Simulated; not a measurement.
CsPb2Cl5: Coordination and Cl-37 quadrupole coupling

Cell: a Materials Project structure (computed, not necessarily an observed phase), taken as it stands.

Space group I4/mcm (No. 140); a = 8.1559, c = 14.9952 Å.

| site | Wyckoff | site symmetry | x | y | z |
| --- | --- | --- | --- | --- | --- |
| Cs | 4a | 422 | 0.0000 | 0.0000 | 0.2500 |
| Pb | 8h | m.2m | 0.8335 | 0.3335 | 0.5000 |
| Cl7 | 4c | 4/m.. | 0.0000 | 0.0000 | 0.0000 |
| Cl9 | 16l | ..m | 0.1544 | 0.3456 | 0.6236 |

One atom of each set is listed; the run and its k-mesh use a cell of 16 atoms with edges of 9.46, 9.46, 9.46 Å.

Method: Kohn–Sham DFT, r2SCAN, plane waves and PAW, scalar-relativistic, 500 eV cutoff, Γ-centred 5×5×5 k-points, Fermi–Dirac smearing 0.02 eV.

Q(Cl-37) = -63.93 mb.

(1) Rank these Cl sites by |C_Q|, smallest first.
A. Cl9: 1 Pb at 2.77 Å; also 2 Pb at 3.21 Å
B. Cl7: 4 Pb at 3.04 Å

Results:

(1) A (6.15 MHz, η = 0.46), B (11.4 MHz, η = 0.00).

An axis of threefold or higher order runs through Cl7, so V_zz lies along it and η is zero. At Cl9 V_zz points along its bond to Pb (within 7°). Like point charges on the first shell alone (each adding as 1/d³) would give the same order.

Without spin–orbit coupling the gradients at and beside Pb can be off by some per cent, at some sites by more.

Run time: the run behind this (16 atoms in its input) took 3.5 min (wall time) on one thread of Arm Neoverse V1. Command: `dft run input.yaml --threads 1 --pin off --max-ram 2560MiB --backend cpu --events-out ev --progress --plain --runs-dir out`. The host was shared, and the program was a development build.
